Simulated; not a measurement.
# NbRh (P4/mmm): notebook

Aim: see how the results for NbRh move with the level of theory and the settings. Levels: BLYP, r2SCAN. Tasks: band structure.

Program: an electronic-structure code. These are calculated values, not measurements. Logs are shortened: lines on timing, memory, paths and dates and some standing lists are left out, and cuts for length are marked.

## Step 1: The crystal as given

The structure is tetragonal, space group P4/mmm (No. 123). The conventional cell has a = 2.842 Å, b = 2.842 Å, c = 3.809 Å, α = 90.00°, β = 90.00°, γ = 90.00°. Rh (site symmetry 4/mmm) has 8 Nb at 2.77 Å and 4 Rh at 2.84 Å as nearest neighbours. Nb (site symmetry 4/mmm) is surrounded by 8 Rh at 2.77 Å and 4 Nb at 2.84 Å.

## Step 2: Band structure, BLYP

File input.yaml:

```yaml
crystal:
  lattice:
    - [2.842, 0.0, 0.0]
    - [0.0, 2.842, 0.0]
    - [0.0, 0.0, 3.809]
  atoms:
    - { symbol: Rh, position: [0.5, 0.5, 0.5] }
    - { symbol: Nb, position: [0.0, 0.0, 0.0] }
hamiltonian:
  xc: blyp
  pseudopotentials: { kind: paw }
kpoints:
  mp_grid: { grid: [9, 9, 7] }
  band_path:
    path:
      - [[0.0, 0.0, 0.0], [0.0, 0.5, 0.0], [0.5, 0.5, 0.0], [0.0, 0.0, 0.0], [0.0, 0.0, 0.5], [0.0, 0.5, 0.5], [0.5, 0.5, 0.5], [0.0, 0.0, 0.5]]
      - [[0.0, 0.5, 0.0], [0.0, 0.5, 0.5]]
      - [[0.5, 0.5, 0.0], [0.5, 0.5, 0.5]]
    npoints: 14
scf:
  occupations: { method: fermi_dirac, width: 0.05 }
  n_extra_bands: 6
output:
  forces: true
  stress: true
  eigenvalues: true
  fatbands: false
```

Potentials or basis: built-in PAW.

Run with:

```
$ dft run input.yaml --threads 2 --pin off --max-ram 5632MiB --backend cpu --events-out ev --progress --plain --runs-dir out
```

Log:

```text
Warning: RAYON_NUM_THREADS=2 ignored (pool sized by the plan → 2); use --threads N
scf.n_extra_bands = 6 over 15 filled bands (N_el = 30.0): the run solves 21 bands
Engine: dft, aarch64-unknown-linux-gnu
Pseudopotentials: kind: paw
Pseudopotential: Rh, paw, valence charge 17, recommended cutoff 420 eV (normal), Rh.paw
Pseudopotential: Nb, paw, valence charge 13, recommended cutoff 420 eV (normal), Nb.paw
Functional definition: BLYP
  parameter beta = 0.0042
  parameter a = 0.04918
  parameter b = 0.132
  parameter c = 0.2533
  parameter d = 0.349
  exchange = b88_x(beta = beta)
  correlation = lyp_c(a = a, b = b, c = c, d = d)
Crystal: 2 atoms, lattice volume = 30.765 Å³
Basis set: ecut = 420 eV, 617 PW (Γ), exchange–correlation on 40×40×54 points (8 copies of the dense FFT grid, shifted against one another)
Bands: 21, of which v1, the nominal top of the filled ones, is band 15 counted from 1 (14 counted from 0)
Symmetry: 16 space group operations
Space group: P4/mmm (ITA 123), of the structure as read, at distance tolerance 3.1e-5 Å
k-points: 60 of 567
Non-local potential: Rh, projectors of the file, l = 0: 3, l = 1: 2, l = 2: 2, l = 3: 1
Non-local potential: Nb, projectors of the file, l = 0: 3, l = 1: 2, l = 2: 2, l = 3: 1
PAW form: soft (Blöchl's): semilocal exchange-correlation on the pseudo side does not see the compensation charge
PAW frozen core: Rh, regenerated for the run's functional, and the local potential with it (the file was generated under x = pbe(κ = 0.804, μ = 0.2195149727645171), c = pbe(β = 0.06672455060314922))
PAW frozen core: Nb, regenerated for the run's functional, and the local potential with it (the file was generated under x = pbe(κ = 0.804, μ = 0.2195149727645171), c = pbe(β = 0.06672455060314922))
PAW one-centre angular grid: Rh, 590 points (default); XC on 64 Gauss nodes
PAW one-centre angular grid: Nb, 590 points (default); XC on 64 Gauss nodes
Initial density: superposition of atomic densities (neutral atoms: chi_scale 0, normalization atom), corrected by the library's trained network
Initial wavefunctions: pseudopotential atomic-orbital guess
Functional: x = b88, c = lyp
SCF iter   1: F=—  HF=-10983.013350 eV  |F-HF|=—  |Δ(HF+E_count)|=         —  Δρ=2.49e-2  dr2=2.61e-1  ethr=1.77e-3  ⟨swp⟩=4.8  Hψ=5198  notcnv=0  defer=10
preconditioner: auto → none  [metal: Δε(μ)=0.045 eV  Ē_g=7.439 eV  σ=0.050 eV  W_gap=0.22  n_scr=6 (ndim 8)  ℏωp=25.0 eV  f_vac=0.000  D(μ)=1.54/eV (n_scr^D=14)  sad-step TF]
SCF iter   2: F=—  HF=-10982.991056 eV  |F-HF|=—  |Δ(HF+E_count)|=   2.23e-2  Δρ=1.46e-2  dr2=1.02e-1  ethr=8.70e-4  ⟨swp⟩=1.8  Hψ=1850  notcnv=0  defer=20
SCF iter   3: F=—  HF=-10982.978760 eV  |F-HF|=—  |Δ(HF+E_count)|=   1.23e-2  Δρ=2.18e-3  dr2=2.09e-3  ethr=3.40e-4  ⟨swp⟩=2.0  Hψ=1498  notcnv=0  defer=44
SCF iter   4: F=—  HF=-10982.978659 eV  |F-HF|=—  |Δ(HF+E_count)|=   1.01e-4  Δρ=3.97e-4  dr2=3.10e-5  ethr=6.98e-6  ⟨swp⟩=2.0  Hψ=1531  notcnv=0  defer=49
SCF iter   5: F=—  HF=-10982.978663 eV  |F-HF|=—  |Δ(HF+E_count)|=   3.51e-6  Δρ=1.16e-4  dr2=2.49e-6  ethr=1.03e-7  ⟨swp⟩=2.0  Hψ=1647  notcnv=0  defer=49
SCF iter   6: F=-10982.978663 eV  HF=-10982.978663 eV  |F-HF|=2.34e-8  |Δ(HF+E_count)|=   2.55e-7  Δρ=1.36e-5  dr2=1.80e-8  ethr=3.33e-10  ⟨swp⟩=6.3  Hψ=5687  notcnv=0
SCF 1 converged in 6 iterations: F = -10982.978663 eV  dr2 = 1.80e-8
NSCF: frozen V_eff on 129 k-points
SCF converged after 6 iterations
Free energy (F): -10982.978663 eV
Harris-Foulkes:  -10982.978663 eV  (|F-HF|=2.34e-8)
Internal energy: -10982.966194 eV  (E = F + TS)
E sigma→0 (E₀):  -10982.972428 eV
Entropy (-TS):   -0.012469 eV (-6.235 meV/atom)
Fermi energy:    21.213374 eV
--- Per-component energies (eV) ---
  E_band       = -132.791486
  E_kinetic    = 973.279343
  E_local      = -2375.946774  (includes V_loc(G=0)·N_el)
  E_nonlocal   = 474.518979
  E_hartree    = 829.296131
  E_xc         = -393.091454
  E_vxc        = -485.232595  (∫ρ·V_xc dr)
  E_paw        = -6694.392369  (= ΣΔE_a)
  E_vpaw       = -378.004734  (= ΣTr[D̂ρ^β])
  E_aug_tail   = 0.000813  (compensation charges beyond the density's cutoff)
  E_ewald      = -3796.805736
  E_core_change = 0.174875  (= ΣΔE_core)
  E_smearing   = -0.012469  (= −TS)
  E_closure    = -0.000000  (closes the sum)
  Σ components = -10982.978663   (vs F -10982.978663, Δ=0.00e0)
--- Forces (eV/Å), atoms counted from 1 ---
  atom   1  Rh     0.00000000     0.00000000     0.00000000
  atom   2  Nb     0.00000000     0.00000000     0.00000000
  max |Σ_I F_I| component: 0.00e0 eV/Å
--- Stress (GPa, compression-positive) ---
       15.756818       0.000000       0.000000
        0.000000      15.756818       0.000000
        0.000000       0.000000      20.075848
  P = ⅓ Tr σ = 17.1965 GPa (171.965 kbar)
--- Band table (eV; the first three rows and the last of 60) ---
  k-point 0: bands = ["-57.2296", "-33.7392", "-25.1941", "-25.0023", "-25.0023", "-9.8140", "-9.2895", "-9.2895", "14.2877", "15.7664", "16.2070", "18.9028", "18.9028", "20.2192", "20.4468", "22.3642", "25.2803", "25.2803", "25.5061", "25.8722", "33.3319"]
  k-point 1: bands = ["-57.2295", "-33.7401", "-25.1917", "-25.0021", "-25.0021", "-9.8327", "-9.2909", "-9.2909", "14.5871", "15.9448", "16.3263", "19.0119", "19.0119", "19.9823", "20.4772", "22.0541", "24.8221", "24.8221", "25.1092", "25.4384", "34.1251"]
  k-point 2: bands = ["-57.2294", "-33.7420", "-25.1865", "-25.0015", "-25.0015", "-9.8747", "-9.2940", "-9.2940", "15.4022", "16.4060", "16.6543", "19.2979", "19.2979", "19.4042", "20.5481", "21.1460", "23.6635", "23.8961", "23.8961", "25.2852", "36.0423"]
  k-point 59: bands = ["-57.1932", "-33.5195", "-25.1983", "-25.1977", "-25.1507", "-10.1207", "-10.1201", "-9.6786", "17.1130", "17.5467", "17.8336", "17.9868", "19.4161", "19.5169", "20.1895", "21.7773", "23.9412", "26.5245", "29.6850", "30.4542", "31.5519"]
```

Run time: 2.1 s. Hardware: 2 threads of Arm Neoverse V1, shared host; peak memory 0.31 GiB.

Results:

```
Free energy            : -10982.9787 eV
Pressure               : 17.2 GPa
Band gap on the k mesh : none (metal or under the smearing width)
```

Stress tensor (GPa, compression positive):
```
15.76  0.00  0.00
 0.00 15.76  0.00
 0.00  0.00 20.08
```

Levels at the corners of the path, in eV from the Fermi level:
```csv
point,band 13,band 14,band 15,band 16,band 17,band 18
Γ,-2.31,-0.99,-0.77,1.15,4.07,4.07
X,-1.87,-1.58,-1.42,-1.35,1.20,2.62
M,0.51,1.36,3.57,3.57,3.63,3.63
Γ,-2.31,-0.99,-0.77,1.15,4.07,4.07
Z,-1.57,-1.57,-1.46,-0.60,1.31,1.86
R,-2.43,-0.47,0.98,1.32,1.87,3.14
A,-1.89,-1.89,-1.33,0.52,2.68,5.87
Z,-1.57,-1.57,-1.46,-0.60,1.31,1.86
X,-1.87,-1.58,-1.42,-1.35,1.20,2.62
R,-2.43,-0.47,0.98,1.32,1.87,3.14
M,0.51,1.36,3.57,3.57,3.63,3.63
A,-1.89,-1.89,-1.33,0.52,2.68,5.87
```

Caveat: so large a pressure means that the cell lies far from this level's equilibrium, or that cutoff or potentials fall short; the PAW data sets come from PBE, with cores solved anew for the run's functional, which leaves a small shift of forces and pressure.

## Step 3: Band structure, r2SCAN

input.yaml: that of step 2 with these lines changed.

```diff
@@ -9,3 +9,3 @@
 hamiltonian:
-  xc: blyp
+  xc: r2scan
   pseudopotentials: { kind: paw }
@@ -26,2 +26,6 @@
   eigenvalues: true
-  fatbands: false
+  fatbands: true
+  write_density: true
+  write_potential: true
+  elf: true
+  volumetric_format: npy
```

Potentials or basis: built-in PAW.

Run with:

```
$ dft run input.yaml --threads 2 --pin off --max-ram 5632MiB --backend cpu --events-out ev --progress --plain --runs-dir out
```

It took 5.9 s on 2 threads of Arm Neoverse V1, shared host; peak memory 0.41 GiB.

It converged, with:

```yaml
Free_energy: -10979.8053 eV
Pressure: 3.6 GPa
Band_gap_on_the_k_mesh: none (metal or under the smearing width)
```

Stress tensor (GPa, compression positive):
```
2.45 0.00 0.00
0.00 2.45 0.00
0.00 0.00 5.98
```

Levels at the corners of the path, in eV from the Fermi level:
```
point  band 12  band 13  band 14  band 15  band 16  band 17  band 18  band 19
    Γ    -2.38    -2.38    -0.98    -0.79     1.32     4.35     4.35     4.68
    X    -3.09    -1.97    -1.63    -1.45    -1.40     1.45     2.74     3.00
    M    -5.16     0.62     1.52     3.50     3.50     3.85     3.85     4.07
    Γ    -2.38    -2.38    -0.98    -0.79     1.32     4.35     4.35     4.68
    Z    -2.62    -1.64    -1.64    -1.55    -0.63     1.54     2.08     2.08
    R    -2.49    -2.49    -0.39     1.08     1.12     1.61     3.42     4.33
    A    -3.38    -2.00    -2.00    -1.35     0.63     3.03     6.21     9.18
    Z    -2.62    -1.64    -1.64    -1.55    -0.63     1.54     2.08     2.08
    X    -3.09    -1.97    -1.63    -1.45    -1.40     1.45     2.74     3.00
    R    -2.49    -2.49    -0.39     1.08     1.12     1.61     3.42     4.33
    M    -5.16     0.62     1.52     3.50     3.50     3.85     3.85     4.07
    A    -3.38    -2.00    -2.00    -1.35     0.63     3.03     6.21     9.18
```

Caveat: the PAW data sets come from PBE, with cores solved anew for the run's functional, which leaves a small shift of forces and pressure.

(Part 1 of 2 ends here.)
